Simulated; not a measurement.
**What moves the pressure of InTe?**

```
CELL_PARAMETERS angstrom
3.61000 0.00000 0.00000
0.00000 3.61000 0.00000
0.00000 0.00000 3.61000
ATOMIC_POSITIONS crystal
In 0.00000 0.00000 0.00000
Te 0.50000 0.50000 0.50000
```

Atom numbers follow the list: In1, Te2.

The geometry is COD entry 1537671, unchecked; take it as a test cell.

The calculation used DFT, PBE, all-electron LAPW, scalar-relativistic.

Sampling and basis: a Γ-centred 10×10×10 k mesh, Fermi–Dirac smearing of 0.05 eV, basis error target 1 meV/atom, no spin polarisation.

Spin–orbit coupling is off unless a change turns it on.

In this reference run the pressure is 14.0 GPa (positive in compression). Each change below is made alone, on the same k mesh, with fractional coordinates held unless an atom is moved; x, y and z are the Cartesian axes.

(1) One change shifts the pressure by +0.3 GPa. Which?
A. volume scaled by 0.975
B. functional r2scan
C. volume scaled by 1.025
D. z strained by +3 % at fixed volume
E. no relativity
F. atom 1 (In) moved by (0.1414, 0.1414, 0.0000) Å

Answers

(1) E. The others give: z strained by +3 % at fixed volume, 0.0 GPa; volume scaled by 0.975, +2.6 GPa; functional r2scan, -0.4 GPa; atom 1 (In) moved by (0.1414, 0.1414, 0.0000) Å, +0.9 GPa; volume scaled by 1.025, -2.3 GPa.

Run times: 7 timed runs behind this (inputs of 2 atoms) took 15 to 82 s of wall time each (median 25 s), on one thread of Arm Neoverse V1 or Intel Xeon Platinum 8375C (Ice Lake), where recorded. Some hosts were shared, so the times are rough. The program was a development build.
